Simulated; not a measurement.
Working through a run that restarts from a saved state of CaZn₅, space group P6/mmm

With the DFT code, driven from Python.

At the Python prompt:
```pycon
>>> import warnings
>>> import dft as az
>>> from ase import Atoms
>>> warnings.simplefilter("ignore", az.DeckWarning)
>>> atoms = Atoms(
...     ["Ca", "Zn", "Zn", "Zn", "Zn", "Zn"],
...     scaled_positions=[
...         (0.0, 0.0, 0.0),
...         (0.5, 0.0, 0.5),
...         (0.5, 0.5, 0.5),
...         (0.0, 0.5, 0.5),
...         (1 / 3, 2 / 3, 0.0),
...         (2 / 3, 1 / 3, 0.0),
...     ],
...     cell=[
...         (5.307, 0.0, 0.0),
...         (-2.6535, 4.596, 0.0),
...         (0.0, 0.0, 4.1945),
...     ],
...     pbc=True,
... )
>>> cell = az.Crystal.from_ase(atoms)
>>> cell.resolved().sites[-1]
Site(symbol='Zn', position=(0.6666666666666666, 0.3333333333333333, 0.0), moment=None, axis=None, held=None, saved=None)
>>> setup = (
...     cell.calculation()
...     .functional(az.Functional.PBE)
...     .basis(41 * az.Ry)
...     .occupations("Fermi-Dirac", width=100 * az.meV)
... )
>>> coarse = setup.kpoints(*(2, 2, 3)).checkpoint(write="cazn5.run").run().report

>>> warm = setup.kpoints(*(5, 5, 5)).checkpoint(read="cazn5.run").run().report
>>> cold = setup.kpoints(*(5, 5, 5)).run().report
>>> for label, report in (("coarse", coarse), ("fine, from the saved density", warm), ("fine, fresh start", cold)):
...     print(f"{label:30s} F = {report['free_energy_ev']:.5f} eV  iterations {report['n_iterations']}")
...
coarse                         F = -18413.73690 eV  iterations 8
fine, from the saved density   F = -18413.35998 eV  iterations 9
fine, fresh start              F = -18413.35998 eV  iterations 9
```

What to keep in mind:
- Total energies depend on the potentials; only differences at equal settings carry meaning. A total without «per atom» is that of the cell as typed.
- The mesh is modest for a metal, so energies can be off by several to tens of meV an atom and pressures by half a GPa or more; differences at equal mesh fare better.
- This cell is a computed structure, which may not be the phase found in nature.
- Timing: 8.9 s on 1 thread of Intel(R) Xeon(R) Platinum 8488C (Sapphire Rapids), on a shared host, peak memory 0.5 GiB.

(Lines on the test bed's own set-up are left out of the output.)
